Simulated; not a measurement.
## Calculated field gradients at the nuclei for AgIO3

The cell is a computed structure from the Materials Project (it need not be an observed phase), atoms as given.

```
Ag I O
1.0
     6.64582    0.00000    0.00000
     0.00000    8.44508    0.00000
     0.00000    0.00000    5.91506
Ag I O
4 4 12
Cartesian
  3.3229 0.0000 0.0000
  3.3229 4.2225 0.0000
  0.0000 0.0000 2.9575
  0.0000 4.2225 2.9575
  0.1209 2.1113 0.0718
  3.4439 2.1113 2.8857
  3.2020 6.3338 3.0293
  6.5249 6.3338 5.8433
  1.1080 0.7222 0.7862
  1.1080 3.5004 0.7862
  2.6468 6.3338 1.2718
  5.9698 6.3338 1.6858
  4.4309 0.7222 2.1713
  4.4309 3.5004 2.1713
  2.2149 7.7229 3.7437
  2.2149 4.9447 3.7437
  0.6761 2.1113 4.2293
  3.9990 2.1113 4.6433
  5.5378 4.9447 5.1289
  5.5378 7.7229 5.1289
```

Atoms are numbered from 1 in the order listed; like atoms form one site, named after its first atom.

Level of theory: DFT, r2SCAN, plane waves and PAW, scalar-relativistic, 500 eV cutoff, Γ-centred 3×3×4 k-points, Fermi–Dirac smearing 0.02 eV.

V_zz is the principal component of the electric field gradient with the largest magnitude, η = (V_xx − V_yy)/V_zz and C_Q = eQV_zz/h.

I-127: I = 5/2, Q = -688.2 mb; O-17: I = 5/2, Q = -25.58 mb. Q values from Pyykkö, Mol. Phys. 116, 1328 (2018).

```json
{"site": "Ag", "atoms (order as listed)": "1, 2, 3, 4", "first shell": "6 O at 2.46–2.56 Å", "V_zz (10²¹ V/m²)": "3.01", "η": "0.34", "C_Q (MHz)": "–"}
{"site": "I", "atoms (order as listed)": "5, 6, 7, 8", "first shell": "3 O at 1.84–1.85 Å", "V_zz (10²¹ V/m²)": "-50.2", "η": "0.01", "C_Q (MHz)": "836"}
{"site": "O9", "atoms (order as listed)": "9, 10, 13, 14, 15, 16, …", "first shell": "1 I at 1.85 Å; also 2 Ag at 2.46–2.54 Å", "V_zz (10²¹ V/m²)": "14.61", "η": "0.30", "C_Q (MHz)": "-9.04"}
{"site": "O11", "atoms (order as listed)": "11, 12, 17, 18", "first shell": "1 I at 1.84 Å; also 2 Ag at 2.56 Å", "V_zz (10²¹ V/m²)": "14.96", "η": "0.28", "C_Q (MHz)": "-9.26"}
```

At O9 and O11 V_zz points along its bond to I (within 3°) in each case. At I V_zz stands upright on the plane through its three neighbours (within 2°).

Ag has no stable isotope with a ground-state quadrupole moment in the table, so no C_Q is given.

At this cell the principal stresses reach 5 GPa in size with r2SCAN, which can matter for small gradients. The largest force is 0.9 eV/Å, so the atoms aren't at the calculated equilibrium and relaxing them would move these values. Without spin–orbit coupling the gradients at and beside I can be off by some per cent, at some sites by more. With these PAW files V_zz is typically within 2 to 3 % of all-electron values, but misses above 10 % occur on I.

The run took 97 s of wall time (97 s of CPU time) and 1.4 GiB at its peak, on 1 thread of Arm Neoverse V2 (aarch64; 8 cores open to the job, memory cap 2.5 GiB, no GPU), a shared host with a load of 0.2 a core.
